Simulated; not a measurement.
The cell is COD entry 9011682, as deposited and not checked against the literature; nothing was relaxed. The listed cell was then made from it by scaling, straining or moving an atom.

An input for AgBr: DFT, PBE, all-electron PAW with datasets made for the crystal, scalar-relativistic.

Command: `dft run input.yaml --threads 1 --pin off --max-ram 3072MiB --backend cpu --events-out ev --progress --plain --runs-dir out` The run took 3.8 s on 1 thread of Intel(R) Xeon(R) 6975P-C (Granite Rapids), on a shared host, peak memory 0.49 GiB.

```yaml
crystal:
  lattice:
    - [0.0, 2.7994685, 2.88605]
    - [2.7994685, 0.0, 2.88605]
    - [2.7994685, 2.7994685, 0.0]
  atoms:
    - { symbol: Ag, position: [0.5, 0.5, 0.5] }
    - { symbol: Br, position: [0.0, 0.0, 0.0] }
kpoints:
  mp_grid: { grid: [7, 7, 7] }
scf:
  occupations: { method: fermi_dirac, width: 0.03 }
hamiltonian:
  xc: pbe
  pseudopotentials: { kind: all_electron, datasets: crystal }
output:
  forces: true
  stress: true
  eigenvalues: true
  efg: { contact_densities: true }
```

Set-up and iterations as logged by the program (the results part is left out, to be predicted):

```
hamiltonian.pseudopotentials.datasets: crystal makes datasets for this crystal and solves the spheres of its atoms anew in each pass: cutoff 260.0 eV, the density's 1040.0 eV; for an error of 0.50 meV an atom under PBE, 1.0 meV for the cell; an energy difference from a run of another recipe may be off by several times the error for the cell, under r2SCAN by more, where some 0.1 meV an atom stays at smaller errors; Br in spheres of 1.376 Å, 7 of its electrons in bands; Ag in spheres of 1.376 Å, 11 of its electrons in bands, 8 on its site; only band paths and densities of states list, in semicore columns, the levels of the semicore shells that are solved separately: 4s of Ag, 4p of Ag
Engine: dft
Pseudopotentials: kind: all_electron
Pseudopotential: Ag, paw, valence charge 19, recommended cutoff 260 eV (normal), Koelling and Harmon's equation, gaussian nucleus
Pseudopotential: Br, paw, valence charge 7, recommended cutoff 260 eV (normal), Koelling and Harmon's equation, gaussian nucleus
Functional definition: PBE
  parameter kappa = 0.804
  parameter beta = 0.06672455060314922
  exchange = pbe_x(kappa = kappa, mu = beta*pi^2/3)
  correlation = pbe_c(beta = beta)
Crystal: 2 atoms, lattice volume = 45.236 Å³
Basis set: ecut = 260 eV, 427 PW (Γ), exchange–correlation on 48×48×48 points (8 copies of the dense FFT grid, shifted against one another)
Bands: 13, of which v1, the nominal top of the filled ones, is band 9 counted from 1 (8 counted from 0)
Symmetry: 16 space group operations
Space group: I4/mmm (ITA 139), of the structure as read, at distance tolerance 3.6e-5 Å
k-points: 40 of 343
Non-local potential: Ag, projectors of the file, l = 0: 1, l = 1: 1, l = 2: 2
Non-local potential: Br, projectors of the file, l = 0: 2, l = 1: 1
PAW form: soft (Blöchl's): semilocal exchange-correlation on the pseudo side does not see the compensation charge
PAW one-centre angular grid: Ag, 590 points (default); XC on its mesh's 1875 points in the sphere
PAW one-centre angular grid: Br, 110 points (default); XC on its mesh's 1905 points in the sphere
Initial density: superposition of atomic densities (neutral atoms: chi_scale 0, normalization atom)
Initial wavefunctions: pseudopotential atomic-orbital guess
Functional: x = pbe(κ = 0.804, μ = 0.2195149727645171), c = pbe(β = 0.06672455060314922)
iter 1 solved again at ethr=1.68e-3 eV; its pass at ethr=1.00e-1 eV (dr2=3.03e-1 eV) is discarded
SCF iter   1: F=—  HF=-215582.139122 eV  |F-HF|=—  |Δ(HF+E_count)|=         —  Δρ=1.86e-2  dr2=3.46e-1  ethr=1.68e-3  ⟨swp⟩=3.2  Hψ=2906  notcnv=0
SCF iter   2: F=—  HF=-215582.032529 eV  |F-HF|=—  |Δ(HF+E_count)|=   1.07e-1  Δρ=1.09e-2  dr2=4.14e-2  ethr=1.68e-3  ⟨swp⟩=3.0  Hψ=1453  notcnv=0
SCF iter   3: F=—  HF=-215582.018930 eV  |F-HF|=—  |Δ(HF+E_count)|=   1.36e-2  Δρ=3.15e-3  dr2=4.46e-3  ethr=2.30e-4  ⟨swp⟩=3.0  Hψ=1459  notcnv=0
SCF iter   4: F=—  HF=-215582.019167 eV  |F-HF|=—  |Δ(HF+E_count)|=   2.37e-4  Δρ=1.69e-3  dr2=1.02e-3  ethr=2.48e-5  ⟨swp⟩=3.0  Hψ=1254  notcnv=0
iter 5 solved again at ethr=3.62e-7 eV; its pass at ethr=5.64e-6 eV (dr2=6.52e-5 eV) is discarded
SCF iter   5: F=—  HF=-215582.019876 eV  |F-HF|=—  |Δ(HF+E_count)|=   7.09e-4  Δρ=4.24e-4  dr2=6.45e-5  ethr=3.62e-7  ⟨swp⟩=2.0  Hψ=1971  notcnv=0
SCF iter   6: F=—  HF=-215582.019883 eV  |F-HF|=—  |Δ(HF+E_count)|=   6.46e-6  Δρ=1.52e-4  dr2=8.23e-6  ethr=3.59e-7  ⟨swp⟩=2.0  Hψ=881  notcnv=0
SCF iter   7: F=—  HF=-215582.019885 eV  |F-HF|=—  |Δ(HF+E_count)|=   2.11e-6  Δρ=1.51e-5  dr2=6.61e-8  ethr=4.57e-8  ⟨swp⟩=3.0  Hψ=1007  notcnv=0
SCF iter   8: F=-215582.019885 eV  HF=-215582.019885 eV  |F-HF|=3.35e-9  |Δ(HF+E_count)|=   6.52e-8  Δρ=2.80e-6  dr2=3.30e-9  ethr=3.67e-10  ⟨swp⟩=3.0  Hψ=1168  notcnv=0
```

Task: What pressure will this run report?

Result: 4.96 GPa (positive in compression).
